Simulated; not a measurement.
Input and command of a calculation (plane waves; scalar-relativistic PAW potentials unless the input names others):

```yaml
crystal:
  lattice:
    - [3.315, 0.0, 0.0]
    - [0.0, 3.315, 0.0]
    - [0.0, 0.0, 3.315]
  atoms:
    - { symbol: Mn, position: [0.5, 0.5, 0.5], spin: 4.25 }
    - { symbol: Hg, position: [0.0, 0.0, 0.0] }
basis:
  ecutwfc: 420
kpoints:
  mp_grid: { grid: [16, 16, 16] }
hamiltonian:
  xc: pbe
scf:
  occupations: { method: gaussian, width: 0.1 }
  mixing: { algorithm: anderson, beta: 0.005, ndim: 1 }
  max_iter: 50
output:
  forces: true
  eigenvalues: true
  stress: true
magnetization:
  spin_polarized: true
relax:
  adjacent_minimum: "off"
  f_tol: 0.01
  max_steps: 80
  cell: { stress_tol: 0.05 }
```

```bash
dft run input.yaml --threads 1 --pin off --max-ram 2560MiB --backend cpu --events-out ev --progress --plain --runs-dir out
```

Abridged log:
```
The last accepted step is kept in <dir> (removed where the run ends without a failure and the disk answers)
Pseudopotentials: kind: paw
Pseudopotential: Mn, paw, valence charge 15, recommended cutoff 420 eV (normal)
Pseudopotential: Hg, paw, valence charge 20, recommended cutoff 420 eV (normal)
Functional definition: PBE
Crystal: 2 atoms, lattice volume = 36.429 Å³
Basis set: ecut = 420 eV, 739 PW (Γ), exchange–correlation on 48×48×48 points (8 copies of the dense FFT grid, shifted against one another)
Bands: 24, of which v1, the nominal top of the filled ones, is band 18 counted from 1 (17 counted from 0)
Symmetry: 48 space group operations
Space group: Pm-3m (ITA 221), of the structure as read, at distance tolerance 3.3e-5 Å
Magnetic group: BNS 221.92 (UNI 1594), of the structure as read, at distance tolerance 3.3e-5 Å
k-points: 165 of 4096
Initial density: superposition of atomic densities (chi_scale 0.1, normalization cell)
Starting moments: Σ|m| = 4.25 μB on 1 of 2 sites
Initial wavefunctions: pseudopotential atomic-orbital guess
Functional: x = pbe(κ = 0.804, μ = 0.21951497), c = pbe(β = 0.06672455)
SCF iter   1: F=—  HF=-17711.396210 eV  |F-HF|=—  |Δ(HF+E_count)|=         —  Δρ=3.26e-2 (↑3.26e-2 ↓2.99e-2) dr2=1.84e0  dr2_m=1.98e-2  M=4.039 μB ∫|m|=4.207 μB  β_m=0.02  ethr=3.10e-3  ⟨swp⟩=4.4  Hψ=28685  notcnv=0
Mixer restart at iter 1: flushing history
spin=Collinear: Kerker preconditioning applied to the charge; magnetization (m = ρ↑ − ρ↓) channel mixes plain (no charge-response kernel on spin).
SCF iter   2: F=—  HF=-17711.400387 eV  |F-HF|=—  |Δ(HF+E_count)|=   4.18e-3  Δρ=3.23e-2 (↑3.23e-2 ↓2.98e-2) dr2=1.82e0  dr2_m=1.89e-2  M=4.038 μB ∫|m|=4.207 μB  β_m=0.02  ethr=3.10e-3  ⟨swp⟩=1.0  Hψ=10560  notcnv=0
SCF iter   3: F=—  HF=-17711.403290 eV  |F-HF|=—  |Δ(HF+E_count)|=   2.90e-3  Δρ=3.20e-2 (↑3.20e-2 ↓2.96e-2) dr2=1.80e0  dr2_m=1.80e-2  M=4.036 μB ∫|m|=4.207 μB  β_m=0.02  ethr=3.10e-3  ⟨swp⟩=1.0  Hψ=7920  notcnv=0
SCF iter   4: F=—  HF=-17711.406088 eV  |F-HF|=—  |Δ(HF+E_count)|=   2.80e-3  Δρ=3.17e-2 (↑3.17e-2 ↓2.95e-2) dr2=1.78e0  dr2_m=1.72e-2  M=4.035 μB ∫|m|=4.207 μB  β_m=0.02  ethr=3.10e-3  ⟨swp⟩=1.0  Hψ=7920  notcnv=0
SCF iter   5: F=—  HF=-17711.408829 eV  |F-HF|=—  |Δ(HF+E_count)|=   2.74e-3  Δρ=3.14e-2 (↑3.14e-2 ↓2.93e-2) dr2=1.76e0  dr2_m=1.65e-2  M=4.034 μB ∫|m|=4.207 μB  β_m=0.02  ethr=3.10e-3  ⟨swp⟩=1.0  Hψ=7920  notcnv=0
SCF iter   6: F=—  HF=-17711.411534 eV  |F-HF|=—  |Δ(HF+E_count)|=   2.70e-3  Δρ=3.12e-2 (↑3.12e-2 ↓2.92e-2) dr2=1.74e0  dr2_m=1.57e-2  M=4.032 μB ∫|m|=4.207 μB  β_m=0.02  ethr=3.10e-3  ⟨swp⟩=1.0  Hψ=7920  notcnv=0
SCF iter   7: F=—  HF=-17711.409314 eV  |F-HF|=—  |Δ(HF+E_count)|=         —  Δρ=3.11e-2 (↑2.88e-2 ↓3.11e-2) dr2=1.77e0  dr2_m=9.50e-3  M=3.954 μB ∫|m|=4.140 μB  β_m=0.02  ethr=3.10e-3  ⟨swp⟩=1.0  Hψ=7920  notcnv=0
Mixer restart at iter 7: flushing history
SCF iter   8: F=—  HF=-17711.412112 eV  |F-HF|=—  |Δ(HF+E_count)|=   2.80e-3  Δρ=3.09e-2 (↑2.86e-2 ↓3.09e-2) dr2=1.76e0  dr2_m=9.17e-3  M=3.952 μB ∫|m|=4.140 μB  β_m=0.02  ethr=3.10e-3  ⟨swp⟩=1.0  Hψ=7920  notcnv=0
   ...
SCF iter  43: F=—  HF=-17711.489467 eV  |F-HF|=—  |Δ(HF+E_count)|=   1.76e-3  Δρ=2.53e-2 (↑2.26e-2 ↓2.53e-2) dr2=1.23e0  dr2_m=3.13e-3  M=3.913 μB ∫|m|=4.134 μB  β_m=0.02  ethr=3.10e-3  ⟨swp⟩=1.0  Hψ=7936  notcnv=0  defer=485
SCF iter  44: F=—  HF=-17711.491201 eV  |F-HF|=—  |Δ(HF+E_count)|=   1.73e-3  Δρ=2.52e-2 (↑2.24e-2 ↓2.52e-2) dr2=1.21e0  dr2_m=3.05e-3  M=3.912 μB ∫|m|=4.134 μB  β_m=0.02  ethr=3.10e-3  ⟨swp⟩=1.0  Hψ=7952  notcnv=0  defer=485
SCF iter  45: F=—  HF=-17711.492914 eV  |F-HF|=—  |Δ(HF+E_count)|=   1.71e-3  Δρ=2.50e-2 (↑2.23e-2 ↓2.50e-2) dr2=1.20e0  dr2_m=2.97e-3  M=3.911 μB ∫|m|=4.134 μB  β_m=0.02  ethr=3.10e-3  ⟨swp⟩=1.0  Hψ=7946  notcnv=0  defer=483
SCF iter  46: F=—  HF=-17711.494605 eV  |F-HF|=—  |Δ(HF+E_count)|=   1.69e-3  Δρ=2.49e-2 (↑2.21e-2 ↓2.49e-2) dr2=1.19e0  dr2_m=2.89e-3  M=3.911 μB ∫|m|=4.134 μB  β_m=0.02  ethr=3.10e-3  ⟨swp⟩=1.0  Hψ=7960  notcnv=0  defer=483
SCF iter  47: F=—  HF=-17711.496275 eV  |F-HF|=—  |Δ(HF+E_count)|=   1.67e-3  Δρ=2.47e-2 (↑2.20e-2 ↓2.47e-2) dr2=1.18e0  dr2_m=2.81e-3  M=3.910 μB ∫|m|=4.134 μB  β_m=0.02  ethr=3.10e-3  ⟨swp⟩=1.0  Hψ=7968  notcnv=0  defer=488
SCF iter  48: F=—  HF=-17711.497986 eV  |F-HF|=—  |Δ(HF+E_count)|=   1.71e-3  Δρ=2.46e-2 (↑2.19e-2 ↓2.46e-2) dr2=1.17e0  dr2_m=2.74e-3  M=3.909 μB ∫|m|=4.134 μB  β_m=0.02  ethr=3.10e-3  ⟨swp⟩=4.3  Hψ=30847  notcnv=0
SCF iter  49: F=—  HF=-17711.499620 eV  |F-HF|=—  |Δ(HF+E_count)|=   1.63e-3  Δρ=2.45e-2 (↑2.17e-2 ↓2.45e-2) dr2=1.16e0  dr2_m=2.66e-3  M=3.909 μB ∫|m|=4.134 μB  β_m=0.02  ethr=3.10e-3  ⟨swp⟩=2.7  Hψ=28988  notcnv=0
SCF iter  50: F=—  HF=-17711.501228 eV  |F-HF|=—  |Δ(HF+E_count)|=   1.61e-3  Δρ=2.43e-2 (↑2.16e-2 ↓2.43e-2) dr2=1.14e0  dr2_m=2.59e-3  M=3.908 μB ∫|m|=4.134 μB  β_m=0.02  ethr=3.10e-3  ⟨swp⟩=2.7  Hψ=29216  notcnv=0
```

Task: What should be changed?

Result: The fault is mixing far too weak (scf.mixing: not typed → {"algorithm": "anderson", "beta": 0.005, "ndim": 1}, the first being the value of the sound run). Setting it back cures it. The log, from which this was withheld above, says: «Error: did not converge after 50 iterations: dr2 = 1.14e0 (threshold 1.00e-7), under the density mixer `anderson`; raise `scf.max_iter`, which need not help a stalled SCF, or adjust the mixing (`scf.mixing`) or, under a smearing, its width (`scf.occupations.width`, in either direction: another width is another result); this SCF holds its density and magnetisation to the symmetry operations that it keeps …» The run stopped without converging. A reference run from the same start on usual settings converged, and the end of its own relaxation has pressure 0.00 GPa, largest force 0.000 eV/Å, no gap on the mesh.

It took 60 s on 1 thread of Arm Neoverse V1, on a shared host, peak memory 0.45 GiB.